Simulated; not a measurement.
AgPd: how the free axis answers a strain

AgPd, P-6m2, a = 2.841 Å, c = 4.707 Å. The structure is a Materials Project entry; whether it is the stable form wasn't checked. The program: PBE, PAW, 420 eV, Γ-centred 18×18×10 mesh on 2 atoms, Gaussian smearing 0.10 eV; no spin polarisation. Series: biaxial strain in the a-b plane, c and atoms relaxed; x is the strain in per cent. y is the change of c in per cent of 4.707 Å.

| x (%) | y (%) |
| --- | --- |
| -4.5 | ? |
| -3.0 | 2.29 |
| -1.5 | 1.13 |
| 0.0 | 0.00 |
| 1.5 | -1.18 |
| 3.0 | -2.37 |
| 4.5 | -3.54 |

**Question.** Fit y = c1 x + c2 x² to the other rows, say what c1 measures, and predict the missing y.

**Answer.** Least squares on the rows shown. y = −0.7731 x − 0.003547 x². With no stress along c, c1 = −2C13/C33 = -0.773. At x = -4.5 the fit asked for gives 3.41 %. The run gave 3.54 %, so the fit is 0.13 % too low, 1.8 % of the span of the series, against an rms of 0.01 % on the fitted rows. The row lies outside the fitted range. With a term in x³ added, a fit to the same known rows predicts 3.37 %, further off still.

Wall time of the runs with 2 atoms in the input, where recorded: PBE single point, 12 s; PBE cell relaxation (6 runs), 38 to 64 s each. They ran on one thread (processor not recorded). Each time covers all that its run computed. The program was a development build.
